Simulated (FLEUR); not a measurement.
# TiSi (Cmmm) in FLEUR: further runs, part 2 of 2

FLEUR MaX-R8.1 (later development tree). The steps go on from the part before.

### Step 4. Single point, PBE

Contents of inp.xml:

```xml
<?xml version="1.0" encoding="UTF-8" standalone="no"?>
<fleurInput fleurInputVersion="0.39">
   <comment>
      TiSi                                                                                                
   </comment>
   <calculationSetup>
      <cutoffs Kmax="4.58" Gmax="14.2" GmaxXC="14.2" numbands="0"/>
      <scfLoop itmax="60" minDistance="0.00001" maxIterBroyd="15" imix="Anderson" alpha="0.05" precondParam="0.0" spinf="2.0" sdNocoIR="T"/>
      <coreElectrons ctail="T" frcor="F" kcrel="0" coretail_lmax="0"/>
      <xcFunctional name="pbe" relativisticCorrections="F"/>
      <magnetism jspins="1"/>
      <soc l_soc="F" theta="0.0" phi="0.0" spav="F"/>
      <expertModes spex="0" secvar="F"/>
      <geometryOptimization l_f="F" forcealpha="1.0" forcemix="BFGS" epsdisp="0.00001" epsforce="0.00001"/>
      <ldaU l_linMix="F" mixParam="0.05" spinf="1.0"/>
   </calculationSetup>
   <cell>
      <bzIntegration valenceElectrons="24.0" mode="hist" fermiSmearingEnergy="0.00183747">
         <kPointListSelection listName="default-1"/>
         <!-- k-points included here -->
         <xi:include xmlns:xi="http://www.w3.org/2001/XInclude" href="kpts.xml"> </xi:include>
      </bzIntegration>
      <!-- symmetry operations included here -->
      <xi:include xmlns:xi="http://www.w3.org/2001/XInclude" href="sym.xml"> </xi:include>
      <bulkLattice scale="1.0">
         <bravaisMatrix>
            <row-1>    3.4320790135237789    -4.0017293948799502     0.0000000000000000</row-1>
            <row-2>    3.4320790135237789     4.0017293948799502     0.0000000000000000</row-2>
            <row-3>    0.0000000000000000     0.0000000000000000     7.1883934560541762</row-3>
         </bravaisMatrix>
      </bulkLattice>
   </cell>
   <atomSpecies>
      <species name="Titanium (Ti)" element="Ti" atomicNumber="22">
         <mtSphere radius="2.42" gridPoints="811" logIncrement="0.015"/>
         <atomicCutoffs lmax="10" lnonsphr="10"/>
         <electronConfig flipSpins="F">
            <coreConfig>(1s1/2) (2s1/2) (2p1/2) (2p3/2)</coreConfig>
            <valenceConfig>(3s1/2) (3p1/2) (3p3/2) (4s1/2) (3d3/2) (3d5/2)</valenceConfig>
            <stateOccupation state="(3d3/2)" spinUp="0.400000" spinDown="0.400000"/>
            <stateOccupation state="(3d5/2)" spinUp="0.600000" spinDown="0.600000"/>
         </electronConfig>
         <energyParameters s="4" p="4" d="3" f="4"/>
         <lo type="SCLO" l="0" n="3" eDeriv="0"/>
         <lo type="SCLO" l="1" n="3" eDeriv="0"/>
         <lo type="SCLO" l="1" n="3" eDeriv="1"/>
         <lo type="SCLO" l="2" n="3" eDeriv="2"/>
         <lo type="SCLO" l="3" n="4" eDeriv="2"/>
      </species>
      <species name="Silicon (Si)" element="Si" atomicNumber="14">
         <mtSphere radius="2.14" gridPoints="715" logIncrement="0.016"/>
         <atomicCutoffs lmax="9" lnonsphr="9"/>
         <electronConfig flipSpins="F">
            <coreConfig>(1s1/2)</coreConfig>
            <valenceConfig>(2s1/2) (2p1/2) (2p3/2) (3s1/2) (3p1/2) (3p3/2)</valenceConfig>
            <stateOccupation state="(3p1/2)" spinUp="0.333333" spinDown="0.333333"/>
            <stateOccupation state="(3p3/2)" spinUp="0.666667" spinDown="0.666667"/>
         </electronConfig>
         <energyParameters s="3" p="3" d="3" f="4"/>
         <lo type="SCLO" l="0" n="2" eDeriv="0"/>
         <lo type="SCLO" l="1" n="2" eDeriv="0"/>
         <lo type="SCLO" l="2" n="3" eDeriv="2"/>
         <lo type="SCLO" l="3" n="4" eDeriv="2"/>
      </species>
   </atomSpecies>
   <atomGroups>
      <atomGroup species="Titanium (Ti)">
         <relPos label="                   1">1.000/2.000 1.000/2.000 .0000000000</relPos>
         <force calculate="T" relaxXYZ="TTT"/>
      </atomGroup>
      <atomGroup species="Silicon (Si)">
         <relPos label="                   2">.0000000000 .0000000000 1.000/2.000</relPos>
         <force calculate="T" relaxXYZ="TTT"/>
      </atomGroup>
   </atomGroups>
   <output dos="F" band="F" slice="F">
      <checks vchk="F" cdinf="F"/>
      <bandDOS minEnergy="-.5*Htr" maxEnergy="0.5*Htr" sigma="0.015" storeEVData="T"/>
      <vacuumDOS vacdos="F" integ="F" star="F" nstars="0" locx1="0.0" locy1="0.0" locx2="0.0" locy2="0.0" nstm="0" tworkf="0.0"/>
      <unfoldingBand unfoldBand="F" supercellX="1" supercellY="1" supercellZ="1"/>
      <plotting iplot="0" polar="F">
         <plot TwoD="T" vec1="  1.0  0.0  0.0" vec2="  0.0  1.0  0.0" vec3="  0.0  0.0  1.0" zero="  0.0  0.0  0.0" file="plot"/>
      </plotting>
      <chargeDensitySlicing numkpt="0" minEigenval="0.0" maxEigenval="0.0" nnne="0" pallst="F"/>
      <specialOutput eonly="F"/>
      <moessbauerParams electricFieldGradient="T" isomerShift="T" coreHyperfine="T" valenceHyperfine="T"/>
      <magneticCircularDichroism mcd="F" energyLo="-10.0" energyUp="0.0"/>
   </output>
  <!-- We include the file relax.xml here to enable relaxations (see documentation) -->
  <xi:include xmlns:xi="http://www.w3.org/2001/XInclude" href="relax.xml"> <xi:fallback/> </xi:include>
</fleurInput>
```

Contents of crystal.txt:

```
TiSi
&input cartesian=F /
1.8161780000  -2.1176240000  0.0000000000
1.8161780000  2.1176240000  0.0000000000
0.0000000000  0.0000000000  3.8039340000
1.8897261246
1.0 1.0 1.0

2
22 0.5000000000  0.5000000000  0.0000000000
14 0.0000000000  0.0000000000  0.5000000000

&kpt div1=10 div2=10 div3=7 gamma=T /
```

Potentials or basis: all-electron, FLAPW.

On the command line:

```sh
$ inpgen -f crystal.txt -profile fastHighL
$ # inp.xml edited to the form shown
$ fleur_MPI
```

The program printed:

```text
Welcome to FLEUR        (www.flapw.de)
      MaX-Release 8.1          (www.max-centre.eu)

 ========== k-point set info ==========
 Selected k-point list: default-1
 k-point list type: mesh
 10 x 10 x 7
 Number of k points: 124

 ------------Calculation Setup---------------------------
 Number of MPI-tasks      :            1
 Number of PE/node        :            1
 Number of OMP-threads    :            1
 Most efficient MPI parallelization for:
           1           2           4          31          62         124
 Additional eigenvalue parallelization possible
 Number of basis functions:          404
 Approximate size of matrices (H+S) per k-point:         0.002 GB
 --------------------------------------------------------
 Iteration:     1   Distance:       7.53271916 me/bohr^3
 Iteration:     2   Distance:       7.01482266 me/bohr^3
 Iteration:     3   Distance:       3.22860859 me/bohr^3
 Iteration:     4   Distance:       1.65029068 me/bohr^3
 Iteration:     5   Distance:       1.19654831 me/bohr^3
 Iteration:     6   Distance:       0.32971000 me/bohr^3
 Iteration:     7   Distance:       0.38916746 me/bohr^3
 Iteration:     8   Distance:       0.02893092 me/bohr^3
 Iteration:     9   Distance:       0.04649795 me/bohr^3
 Iteration:    10   Distance:       0.00359103 me/bohr^3
 Iteration:    11   Distance:       0.00160484 me/bohr^3
 Iteration:    12   Distance:       0.00026831 me/bohr^3
 Iteration:    13   Distance:       0.00008453 me/bohr^3
 Iteration:    14   Distance:       0.00009017 me/bohr^3
 Iteration:    15   Distance:       0.00000387 me/bohr^3

 ********************************************************************
 Run finished successfully
 Stop message:
   all done
 ********************************************************************
```

out.xml (last iteration):

```text
<iteration numberForCurrentRun="   15" overallNumber="   15">
         <energyParameters units="Htr">
            <atomicEP atomType="1" spin="1" branch="4s" branchLowest="-1.65" branchHighest="2.22" value="0.2616507184"/>
            <atomicEP atomType="1" spin="1" branch="4p" branchLowest="-0.75" branchHighest="2.71" value="0.3714689944"/>
            <atomicEP atomType="1" spin="1" branch="3d" branchLowest="-9.99" branchHighest="0.65" value="0.3955244648"/>
            <atomicEP atomType="1" spin="1" branch="4f" branchLowest="-9.99" branchHighest="3.12" value="0.6540158631"/>
            <loAtomicEP atomType="1" spin="1" branch="3s" branchLowest="-19.11" branchHighest="-1.65" value="-1.6805038930"/>
            <loAtomicEP atomType="1" spin="1" branch="3p" branchLowest="-15.70" branchHighest="-0.75" value="-0.8102658967"/>
            <loAtomicEP atomType="1" spin="1" branch="3p" branchLowest="-15.70" branchHighest="-0.75" value="-0.8102658967"/>
            <loAtomicEP atomType="1" spin="1" branch="3d" branchLowest="-9.99" branchHighest="0.65" value="0.3951981372"/>
            <loAtomicEP atomType="1" spin="1" branch="4f" branchLowest="-9.99" branchHighest="3.12" value="0.6540179299"/>
            <atomicEP atomType="2" spin="1" branch="3s" branchLowest="-4.53" branchHighest="1.26" value="0.0500807361"/>
            <atomicEP atomType="2" spin="1" branch="3p" branchLowest="-2.91" branchHighest="1.74" value="0.2337739240"/>
            <atomicEP atomType="2" spin="1" branch="3d" branchLowest="-9.99" branchHighest="2.14" value="0.4273423200"/>
            <atomicEP atomType="2" spin="1" branch="4f" branchLowest="-9.99" branchHighest="4.31" value="0.5950179402"/>
            <loAtomicEP atomType="2" spin="1" branch="2s" branchLowest="-65.03" branchHighest="-4.53" value="-4.5305321375"/>
            <loAtomicEP atomType="2" spin="1" branch="2p" branchLowest="-9.99" branchHighest="-2.91" value="-2.9151898903"/>
            <loAtomicEP atomType="2" spin="1" branch="3d" branchLowest="-9.99" branchHighest="2.14" value="0.4273415292"/>
            <loAtomicEP atomType="2" spin="1" branch="4f" branchLowest="-9.99" branchHighest="4.31" value="0.5950201932"/>
         </energyParameters>
         <eigenvalues>
            <eigenvaluesAt spin="1" ikpt="1" k_x="0.00000000" k_y="0.00000000" k_z="0.00000000">
                      -4.5305387098       -2.9165840649       -2.9152305571       -2.9134295600       -1.6830721194
                      -0.8163556912       -0.8012861266       -0.7973094839       -0.0304900559        0.3120808018
                       0.3385698730        0.3585072293        0.4611409526        0.4859919841        0.5069924397
                       0.5902621499        0.6197171193        0.6339154908        0.7104655162
            </eigenvaluesAt>
            <eigenvaluesAt spin="1" ikpt="2" k_x="0.00000000" k_y="0.00000000" k_z="0.14285714">
                      -4.5305387307       -2.9165840471       -2.9152304593       -2.9134295215       -1.6830594194
                      -0.8166507203       -0.8012739597       -0.7972989158       -0.0234742430        0.2664451448
                       0.3604327547        0.3722757035        0.4512890150        0.4805380262        0.5075336800
                       0.6102276307        0.6319114148        0.6567630875        0.6988176912
            </eigenvaluesAt>
            <eigenvaluesAt spin="1" ikpt="3" k_x="0.00000000" k_y="0.00000000" k_z="0.28571429">
                      -4.5305387738       -2.9165839320       -2.9152302268       -2.9134297067       -1.6830309759
                      -0.8173116430       -0.8012467793       -0.7972751690       -0.0047906645        0.2093721997
                       0.3649737073        0.4023932321        0.4345313094        0.4702109088        0.5087432775
                       0.6552393176        0.6608712735        0.6753172305        0.7050509073
            </eigenvaluesAt>
            <eigenvaluesAt spin="1" ikpt="4" k_x="0.00000000" k_y="0.00000000" k_z="0.42857143">
                      -4.5305388270       -2.9165839571       -2.9152302492       -2.9134298902       -1.6830082556
                      -0.8178395093       -0.8012251180       -0.7972561381        0.0154144987        0.1683107336
                       0.3688577905        0.4191746005        0.4240177549        0.4632155437        0.5097923324
                       0.6583054590        0.6895094091        0.7002810868        0.7289420025
            </eigenvaluesAt>
         </eigenvalues>
         <bandgap value="0.0160411921" units="eV"/>
         <sumValenceSingleParticleEnergies value="-32.7354252819" units="Htr"/>
         <FermiEnergy value="0.3989505978" units="Htr"/>
         <valenceDensity>
            <mtCharges spin="1">
               <mtCharge atomType="1" total="10.5527992" s="2.2305387" p="6.1954940" d="2.1010200" f="0.0227179"/>
               <mtCharge atomType="2" total="10.1006395" s="2.8968297" p="7.0823622" d="0.1125923" f="0.0078078"/>
            </mtCharges>
            <spinDependentCharge spin="1" total="24.0000000" interstitial="3.3465614" mtSpheres="20.6534386"/>
            <totalCharge value="24.0000000000"/>
         </valenceDensity>
         <coreStates atomType="     1" atomicNumber=" 22" spin="1" kinEnergy="    793.2470404106" eigValSum="   -488.9965119909" lostElectrons=" 0.000000">
            <state n="1" l="0" j="0.5" energy="-178.2775254384" weight="1.0000000000"/>
            <state n="2" l="0" j="0.5" energy="-19.1095806450" weight="1.0000000000"/>
            <state n="2" l="1" j="0.5" energy="-15.8451331012" weight="1.0000000000"/>
            <state n="2" l="1" j="1.5" energy="-15.6330084054" weight="2.0000000000"/>
         </coreStates>
         <coreStates atomType="     2" atomicNumber=" 14" spin="1" kinEnergy="    185.6373348353" eigValSum="   -130.0559767029" lostElectrons=" 0.000000">
            <state n="1" l="0" j="0.5" energy="-65.0279883515" weight="1.0000000000"/>
         </coreStates>
         <allElectronCharges>
            <spinDependentCharge spin="1" total="36.0000000" interstitial="3.3465614" mtSpheres="32.6534386"/>
            <totalCharge value="35.9999999996"/>
         </allElectronCharges>
         <moessbauerParams unitsHFF="kG" unitsIS="e/bohr^3" unitsEFG="Htr/bohr^2">
            <coreIsomerShift atomType="1" isTotal="8423.90073">
               <shell n="1" l="0" isomerShift="7739.54896"/>
               <shell n="2" l="0" isomerShift="681.81898"/>
               <shell n="2" l="1" isomerShift="2.53279"/>
            </coreIsomerShift>
            <coreIsomerShift atomType="2" isTotal="1776.19493">
               <shell n="1" l="0" isomerShift="1776.19493"/>
            </coreIsomerShift>
            <isomerShift atomType="1" nucleusRadius="0.0000858" averageDensity="8520.64053"/>
            <isomerShift atomType="2" nucleusRadius="0.0000718" averageDensity="1909.55836"/>
            <electricFieldGradient atomType="1" VXX="-0.03730" VYY="-0.16197" VZZ="0.19928" asymParam="0.62562">
            </electricFieldGradient>
            <electricFieldGradient atomType="2" VXX="0.00865" VYY="0.48579" VZZ="-0.49444" asymParam="0.96501">
            </electricFieldGradient>
         </moessbauerParams>
         <totalEnergy                                    value="    -1143.8934133531" units="Htr">
            <sumOfEigenvalues                            value="     -651.7879139757">
               <coreElectrons value="-619.0524886938"/>
               <valenceElectrons value="-32.7354252819"/>
            </sumOfEigenvalues>
            <densityCoulombPotentialIntegral value="-1722.9118063480"/>
            <densityEffectivePotentialIntegral value="-1804.6475186646"/>
            <chargeDenXCDenIntegral value="-63.1485851803"/>
            <FockExchangeEnergyValence value="0.0000000000"/>
            <FockExchangeEnergyCore value="0.0000000000"/>
            <atomTypeDependentContributions atomType="1">
               <electronNucleiInteractionDifferentMTs value="1011.9107842726"/>
               <MadelungTerm value="-10.1036808356"/>
            </atomTypeDependentContributions>
            <atomTypeDependentContributions atomType="2">
               <electronNucleiInteractionDifferentMTs value="342.0381468279"/>
               <MadelungTerm value="-8.0959177515"/>
            </atomTypeDependentContributions>
            <tkbTimesEntropy value="0.0003217195"/>
            <freeEnergy value="-1143.8937350726"/>
            <extrapolationTo0K value="-1143.8935742129"/>
         </totalEnergy>
         <densityConvergence units="me/bohr^3">
            <chargeDensity spin="1" distance="0.0000038708"/>
         </densityConvergence>
      </iteration>
```

It took 1.7 min on 1 thread of Arm Neoverse V2, shared host; peak memory 0.08 GiB.

What came out:

```
Free energy                                           : -31126.9342 eV
Band gap on the k mesh                                : none (metal or under the smearing width)
Valence electrons inside the program's atomic spheres : Ti 10.55; Si 10.10 (radii Ti 2.42, Si 2.14 bohr)
```

Core levels (eV from the Fermi level):
```tsv
atom	levels
1 Ti	1s1/2 -4862.0, 2s1/2 -530.9, 2p1/2 -442.0, 2p3/2 -436.3
2 Si	1s1/2 -1780.4
```

### Step 5. Summary

```csv
inpgen profile,gmax,lmax,lnonsphr,kmax,gap on the mesh (eV)
moderate,22.5 1/bohr,"Ti 9, Si 8","Ti 7, Si 6",4.5 1/bohr,none
precise,25 1/bohr,"Ti 12, Si 11","Ti 8, Si 8",5 1/bohr,none
-,14.2 1/bohr,"Ti 10, Si 9","Ti 10, Si 9",4.58 1/bohr,none
```

Alike in all rows: task single point; level PBE; potentials or basis all-electron, FLAPW; no spin polarisation; cell as given; k mesh 10 × 10 × 7; smearing fermi-dirac 0.05 eV.

Every run on the cell as given and a fine mesh finds a metal.

Compare energies only between runs with the same functional and basis.
